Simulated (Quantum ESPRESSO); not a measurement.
MnSe:

```
Se Mn
1.0
     0.00000    2.91000    2.91000
     2.91000    0.00000    2.91000
     2.91000    2.91000    0.00000
Se Mn
1 1
Direct
  0.74046 0.76411 0.75328
  0.98277 0.00222 0.01638
```

The cell isn't the ideal one: atoms moved at random, drawn with an rms of 0.05 Å.

Below is the output of Quantum ESPRESSO 7.5 for this cell. Logs are shortened: lines on timing, memory, paths and dates and some standing lists are left out, and cuts for length are marked.

```text
This program is part of the open-source Quantum ESPRESSO suite
     for quantum simulation of materials; please cite
         "P. Giannozzi et al., J. Phys.:Condens. Matter 21 395502 (2009);
         "P. Giannozzi et al., J. Phys.:Condens. Matter 29 465901 (2017);
         "P. Giannozzi et al., J. Chem. Phys. 152 154105 (2020);
     in publications or presentations arising from this work. More details at

     Subspace diagonalization in iterative solution of the eigenvalue problem:
     a serial algorithm will be used

     G-vector sticks info
     --------------------
     sticks:   dense  smooth     PW     G-vecs:    dense   smooth      PW
     Sum        3253    1069    313               122589    23505    3839

     Using Slab Decomposition

     bravais-lattice index     =            0
     lattice parameter (alat)  =       7.7769  a.u.
     unit-cell volume          =     332.5872 (a.u.)^3
     number of atoms/cell      =            2
     number of atomic types    =            2
     number of electrons       =        21.00
     number of Kohn-Sham states=           20
     kinetic-energy cutoff     =      65.0000  Ry
     charge density cutoff     =     780.0000  Ry
     scf convergence threshold =      4.0E-10
     mixing beta               =       0.3000
     number of iterations used =            8  plain     mixing
     Exchange-correlation=  SLA  PW   PBX  PBC
                           (   1   4   3   4   0   0   0)

     celldm(1)=   7.776906  celldm(2)=   0.000000  celldm(3)=   0.000000
     celldm(4)=   0.000000  celldm(5)=   0.000000  celldm(6)=   0.000000

     crystal axes: (cart. coord. in units of alat)
               a(1) = (   0.000000   0.707107   0.707107 )
               a(2) = (   0.707107   0.000000   0.707107 )
               a(3) = (   0.707107   0.707107   0.000000 )

     reciprocal axes: (cart. coord. in units 2 pi/alat)
               b(1) = ( -0.707107  0.707107  0.707107 )
               b(2) = (  0.707107 -0.707107  0.707107 )
               b(3) = (  0.707107  0.707107 -0.707107 )

     PseudoPot. # 1 for Se read from file:
     Se_pbe_v1.uspp.F.UPF
     Pseudo is Ultrasoft + core correction, Zval =  6.0
     Generated by new atomic code, or converted to UPF format
[... 39 lines left out ...]
         2        Mn     tau(   2) = (   0.0131494  -0.0006032  -0.0106116  )

     number of k points=   260  Fermi-Dirac smearing, width (Ry)=  0.0037

     Number of k-points >= 100: set verbosity='high' to print them.

     Dense  grid:   122589 G-vectors     FFT dimensions: (  72,  72,  72)

     Smooth grid:    23505 G-vectors     FFT dimensions: (  40,  40,  40)

     Check: negative core charge=   -0.000006
     Generating pointlists ...
     new r_m :   0.2482 (alat units)  1.9304 (a.u.) for type    1
     new r_m :   0.2482 (alat units)  1.9304 (a.u.) for type    2

     Initial potential from superposition of free atoms

     starting charge      20.4998, renormalised to      21.0000
     Starting wfcs are   17 randomized atomic wfcs +    3 random wfcs

     Self-consistent Calculation

     iteration #  1     ecut=    65.00 Ry     beta= 0.30
     Davidson diagonalization with overlap
     ethr =  1.00E-02,  avg # of iterations =  6.0

     total energy              =    -254.65953198 Ry
     estimated scf accuracy    <       0.72317394 Ry
[... 45 lines left out ...]
     total magnetization       =     4.88 Bohr mag/cell
     absolute magnetization    =     4.88 Bohr mag/cell

     iteration #  6     ecut=    65.00 Ry     beta= 0.30
     Davidson diagonalization with overlap
     c_bands:  1 eigenvalues not converged
     ethr =  4.53E-07,  avg # of iterations =  6.0

     negative rho (up, down):  0.000E+00 1.010E-04

     total energy              =    -254.86174773 Ry
     estimated scf accuracy    <       0.00003100 Ry
[... 64 lines left out ...]
     iteration # 12     ecut=    65.00 Ry     beta= 0.30
     Davidson diagonalization with overlap
     ethr =  4.30E-12,  avg # of iterations =  5.2

     negative rho (up, down):  0.000E+00 1.082E-04

     Magnetic moment per site  (integrated on atomic sphere of radius R)
     atom   1 (R=0.248)  charge=  3.7382  magn=  0.0824
     atom   2 (R=0.248)  charge= 13.0357  magn=  4.1779

     End of self-consistent calculation

     Number of k-points >= 100: set verbosity='high' to print the bands.

     the Fermi energy is     7.1204 ev

!    total energy              =    -254.86177097 Ry
     estimated scf accuracy    <          2.9E-10 Ry
     smearing contrib. (-TS)   =      -0.00054588 Ry
     internal energy E=F+TS    =    -254.86122508 Ry

     The total energy is F=E-TS. E is the sum of the following terms:
     one-electron contribution =    -163.56835236 Ry
     hartree contribution      =      87.07522902 Ry
     xc contribution           =     -56.45360894 Ry
     ewald contribution        =    -121.91449281 Ry

     total magnetization       =     4.89 Bohr mag/cell
     absolute magnetization    =     4.89 Bohr mag/cell

     convergence has been achieved in  12 iterations

     negative rho (up, down):  0.000E+00 1.082E-04

     Forces acting on atoms (cartesian axes, Ry/au):

     atom    1 type  1   force =     0.00144188    0.00354832   -0.01220970
     atom    2 type  2   force =    -0.00144188   -0.00354832    0.01220970

     Total force =     0.018097     Total SCF correction =     0.000009

     Computing stress (Cartesian axis) and pressure

     negative rho (up, down):  0.000E+00 1.082E-04
          total   stress  (Ry/bohr**3)                   (kbar)     P=       28.54
   0.00019673   0.00009288  -0.00002645           28.94       13.66       -3.89
   0.00009288   0.00019618  -0.00000916           13.66       28.86       -1.35
  -0.00002645  -0.00000916   0.00018904           -3.89       -1.35       27.81

=------------------------------------------------------------------------------=
   JOB DONE.
=------------------------------------------------------------------------------=
```

Task: What input gives this log?

Result: Single point with PBE, collinear spin, ferromagnetic start. The files as run (others can give the same):

pw.in
```
&CONTROL
  calculation = 'scf'
  prefix = 'pwscf'
  outdir = './tmp'
  pseudo_dir = './pseudo'
  tprnfor = .true.
  tstress = .true.
  disk_io = 'nowf'
/
&SYSTEM
  ibrav = 0
  nat = 2
  ntyp = 2
  ecutwfc = 65
  ecutrho = 780
  nbnd = 20
  occupations = 'smearing'
  smearing = 'fd'
  degauss = 0.00367493
  nspin = 2
  starting_magnetization(1) = 0
  starting_magnetization(2) = 0.2667
/
&ELECTRONS
  conv_thr = 4d-10
  electron_maxstep = 120
  mixing_beta = 0.3
/
ATOMIC_SPECIES
Se    78.9710 Se_pbe_v1.uspp.F.UPF
Mn    54.9380 mn_pbe_v1.5.uspp.F.UPF
CELL_PARAMETERS angstrom
   0.0000000000    2.9100000000    2.9100000000
   2.9100000000    0.0000000000    2.9100000000
   2.9100000000    2.9100000000    0.0000000000
ATOMIC_POSITIONS crystal
Se     0.7404570000    0.7641110000    0.7532850000
Mn    -0.0172280000    0.0022210000    0.0163750000
K_POINTS automatic
8 8 8 0 0 0
```

Potentials or basis: SSSP 1.3 efficiency PBE.
The run is started by
```sh
$ OMP_NUM_THREADS=2 pw.x -in pw.in > pw.out
```

Caveat: a cell with one magnetic atom can't hold antiferromagnetic order, which such compounds often take; semilocal functionals often make such compounds metallic where correlation or magnetic order opens a gap, which also shifts bond lengths.

Run time: a run of the PBE single point behind this (2 atoms in its input) took 12 min of wall time on 2 threads of AMD EPYC 9R45 (Zen 5). The host was shared with other jobs.
